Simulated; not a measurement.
CrFeP, a database entry at a rescaled volume

```yaml
crystal:
  lattice:
    - [5.82261, 0.00000, 0.00000]
    - [0.00000, 3.56264, 0.00000]
    - [0.00000, 0.00000, 6.64614]
  atoms:
    - { symbol: Fe, position: [0.14480, 0.25000, 0.56130] }
    - { symbol: Fe, position: [0.35520, 0.75000, 0.06130] }
    - { symbol: Fe, position: [0.64480, 0.25000, 0.93870] }
    - { symbol: Fe, position: [0.85520, 0.75000, 0.43870] }
    - { symbol: Cr, position: [0.02720, 0.25000, 0.17150] }
    - { symbol: Cr, position: [0.47280, 0.75000, 0.67150] }
    - { symbol: Cr, position: [0.52720, 0.25000, 0.32850] }
    - { symbol: Cr, position: [0.97280, 0.75000, 0.82850] }
    - { symbol: P, position: [0.76670, 0.25000, 0.62370] }
    - { symbol: P, position: [0.73330, 0.75000, 0.12370] }
    - { symbol: P, position: [0.26670, 0.25000, 0.87630] }
    - { symbol: P, position: [0.23330, 0.75000, 0.37630] }
```

The numbers come from plane-wave PAW DFT: PBE, no spin polarisation, 420 eV, 6×9×5 Γ-centred k points, fermi-dirac occupations (width 0.1 eV). Nothing was relaxed.

What is the formation energy?

-0.52 eV an atom against the elements' usual phases (free molecules for gases, crystals otherwise, with no correction for O₂ or N₂), so it is bound against them; other compounds may still compete. Relaxing would lower it.

What does the stress say?

The pressure is -9.9 GPa (compression positive), so with the atoms held at these fractions the cell would first shrink. The principal stresses -11.7, -11.0, -7.1 GPa differ, so its shape would change too.

Where is the largest force?

The largest is on Cr5 (and as large on other atoms): 0.26 eV/Å, components (-0.02, 0.00, -0.26). It makes 41° with the line to a nearest neighbour, P11 at 2.41 Å, pointing towards it.

Is there a gap?

It is a metal, with about 15 states/eV a cell as the mean within 0.25 eV of the Fermi level, mostly Cr d (70 %) and Fe d (25 %).

Which element gives electrons and which takes them?

Bader charges in e: Cr +0.85, Fe +0.07, P -0.92. In the mean Cr gives up most and P takes most.

Origin: a database entry at a rescaled volume. Caveats: no spin polarisation, so a magnetic state may lie lower.

Run time: the run behind this (12 atoms in its input) took 2.3 min on one thread (processor not recorded). The program was a development build.
